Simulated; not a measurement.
# ThSi2: a run for elastic constants

The task is a run for elastic constants on ThSi2. The structure is shown as the input types it.

Method: DFT, r2SCAN, PAW with the program's default frozen-core files, scalar-relativistic; elastic constants from stresses of strained cells.

### Step 1. The structure to begin with

Symmetry: P6/mmm, No. 191, hexagonal system. Conventional cell: a = 3.985 Å, b = 3.985 Å, c = 4.220 Å, α = 90.00°, β = 90.00°, γ = 120.00°. Th (site symmetry 6/mmm) is surrounded by 12 Si at 3.12 Å. Si (site symmetry -6m2) has 3 Si at 2.30 Å and 6 Th at 3.12 Å as nearest neighbours.

Structure file:

```
Th Si
1.0
     3.98500    0.00000    0.00000
    -1.99250    3.45111    0.00000
     0.00000    0.00000    4.22000
Th Si
1 2
Direct
  0.00000 0.00000 0.00000
  0.33333 0.66667 0.50000
  0.66667 0.33333 0.50000
```

### Step 2. The calculation

File input.yaml:

```yaml
crystal:
  lattice:
    - [3.98500000001, 0.0, 0.0]
    - [-1.9925, 3.45111123409, 0.0]
    - [0.0, 0.0, 4.22]
  atoms:
    - { symbol: Th, position: [0.0, 0.0, 0.0] }
    - { symbol: Si, position: [0.333333333333, 0.666666666667, 0.5] }
    - { symbol: Si, position: [0.666666666667, 0.333333333333, 0.5] }
kpoints:
  mp_grid: { grid: [10, 10, 8] }
scf:
  occupations: { method: fermi_dirac, width: 0.1 }
  mixing: { algorithm: broyden, beta: 1.0, ndim: 1, preconditioner: none }
  max_iter: 100
hamiltonian:
  xc: r2scan
  pseudopotentials: { kind: paw }
elastic:
  mode: clamped_ion
  stencil: two_point
  amplitude: 0.005
```

On the command line:

```bash
dft run input.yaml --threads 2 --pin off --max-ram 5120MiB --backend cpu --events-out ev --progress --plain --runs-dir out
```

What happens when this is run?

The run converged and reported no error. That alone doesn't make the input a sound one.

Look at the input: scf.mixing.algorithm is broyden; scf.mixing.beta is 1.0; scf.mixing.ndim is 1; scf.mixing.preconditioner is none. What could go wrong: mixing too aggressive. Here it converged all the same; such a setting changes the road, not the converged state. Several mixing settings were changed at once, so this run can't tell how much each is to blame.

Run again and compare: delete scf.mixing.algorithm, scf.mixing.beta, scf.mixing.ndim and scf.mixing.preconditioner (the default then holds).

Time and hardware: of two timed runs behind this (inputs of 3 atoms), the shorter took 73 s of wall time and the longer 2.3 min, on 2 threads of Arm Neoverse V2. For example: r2SCAN elastic-constant run, 73 s. The hosts were shared, so the times are rough. The program was a development build.
